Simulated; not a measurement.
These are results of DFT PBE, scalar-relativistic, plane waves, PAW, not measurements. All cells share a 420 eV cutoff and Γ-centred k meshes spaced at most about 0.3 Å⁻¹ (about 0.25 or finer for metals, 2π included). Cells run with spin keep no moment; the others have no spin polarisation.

Formation energies are uncorrected and refer to the elements' standard structures at the same level.

These are static total energies at zero pressure. The reference form of S is held partly by dispersion forces, which this level lacks.

Other known phases may be missing.

Formation energies in the Ru–S system:

| phase | lowest cell reached from | ΔE_f (eV/atom) |
| --- | --- | --- |
| Ru | the element | 0.000 |
| S | the element | -0.001 |
| Ru3S | Cu3Au (L1_2) type (Pm-3m) | 0.615 |
| Ru2S | fluorite type (Fm-3m) | 0.107 |
| RuS | CoSn type (P6/mmm) | 0.166 |
| Ru2S3 | random cell | -0.251 |
| RuS2 | a Materials Project cell | -0.564 |
| RuS3 | ReO3 type (Pm-3m) | 0.610 |

The lowest database cell of S (-0.001) lies slightly below the reference, hence the non-zero entry.

Question: Which phases lie on the convex hull?

Answer: RuS2 and the elements.

Question: Into what does Ru2S3 decompose, and with what gain?

Answer: Into 10.0 % Ru + 90.0 % RuS2 by atoms, gaining 257 meV/atom.

Question: Into what does RuS decompose, and with what gain?

Answer: Into 25.0 % Ru + 75.0 % RuS2 by atoms, gaining 0.59 eV/atom.

Some structure types and database cells were kept out of the candidates from the start, so a known form may be missing.
